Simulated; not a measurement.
**Si: equation of state with PBEsol**

Crystal: Si.

```
Si
1.0
     3.83132    0.00000    0.00000
    -1.91566    3.31802    0.00000
     0.00000    0.00000    6.33262
Si
4
Direct
  0.66667 0.33333 0.93699
  0.33333 0.66667 0.43699
  0.66667 0.33333 0.56301
  0.33333 0.66667 0.06301
```

This isn't the form of Si at room conditions, which is diamond.

| Quantity | Value |
| --- | --- |
| Program | unnamed code |
| Task | equation of state |
| Functional | PBEsol |
| Potentials or basis | built-in PAW |
| Cutoff | 420 eV |
| Density cutoff | 1680 eV |
| k mesh | 8 × 8 × 4 |
| Occupations | fermi-dirac, width 0.05 eV |
| Spin | no spin polarisation |

```yaml
Equilibrium_volume: 20.03 Å³/atom
Bulk_modulus_at_fixed_shape_and_positions: 94 GPa
Pressure_derivative_of_the_bulk_modulus: 4.2
```

Energy against volume, from the lowest point:
| volume (Å³/atom) | energy (meV/atom) |
| --- | --- |
| 18.918 | 19.92 |
| 19.321 | 7.77 |
| 19.723 | 1.32 |
| 20.126 | 0.00 |
| 20.528 | 3.31 |
| 20.931 | 10.79 |
| 21.333 | 22.01 |

It used 28 s of CPU time on 2 threads of Intel(R) Xeon(R) Processor @ 2.50GHz (Skylake/Cascade Lake) (shared host), which was overloaded at the time.

Caveat: the cell was scaled at fixed shape and fractional positions, which overstates the stiffness of a crystal with free parameters, most of all of layers and chains.
